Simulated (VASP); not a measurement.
Set up this calculation in VASP 6.6.1, as the native input.

```
Task                   : single point
Functional             : PBE
Potentials or basis    : VASP PAW PBE potentials, release 64 (Mg, O)
Cutoff                 : 520 eV
k mesh                 : 6 × 6 × 6
Occupations            : gaussian, width 0.012 eV
Spin                   : no spin polarisation
Further INCAR settings : ALGO = Normal; EDIFF = 1e-06
```

The structure of MgO2 lies in POSCAR:

```
MgO2
1.0
    4.8286124700      0.0000000000      0.0000000000
    0.0000000000      4.8286124700      0.0000000000
    0.0000000000      0.0000000000      4.8286124700
Mg O
4 8
Direct
    0.0000000000      0.0000000000      0.0000000000
    0.5000000000      0.0000000000      0.5000000000
    0.5000000000      0.5000000000      0.0000000000
    0.0000000000      0.5000000000      0.5000000000
    0.5894244400      0.9105755600      0.0894244400
    0.9105755600      0.0894244400      0.5894244400
    0.0894244400      0.5894244400      0.9105755600
    0.4105755600      0.4105755600      0.4105755600
    0.5894244400      0.5894244400      0.5894244400
    0.9105755600      0.4105755600      0.0894244400
    0.0894244400      0.9105755600      0.4105755600
    0.4105755600      0.0894244400      0.9105755600
```

The cell is a database's computed one.

One way to write it, as run:

INCAR

```
  ALGO = Normal
  EDIFF = 1E-6
  ENCUT = 520
  GGA = PE
  ISIF = 2
  ISMEAR = 0
  LASPH = T
  LCHARG = F
  LREAL = F
  LWAVE = F
  NELM = 100
  PREC = Accurate
  SIGMA = 0.012
```

KPOINTS

```
k-points
0
Gamma
  6 6 6
```

Potentials or basis: VASP PAW PBE potentials, release 64 (Mg, O).

Command:

```bash
$ cat potpaw_PBE.64/Mg/POTCAR potpaw_PBE.64/O/POTCAR > POTCAR
$ mpirun -np 1 vasp_std > vasp.out
```

It gave:

The pressure is 5.3 GPa. The largest force is 0.086 eV/Å and the band gap on the k mesh is 3.95 eV, indirect (least direct gap 4.08 eV).

Run time: 50 s on 1 thread of Intel(R) Xeon(R) Platinum 8488C (Sapphire Rapids), on a shared host, peak memory 0.23 GiB.
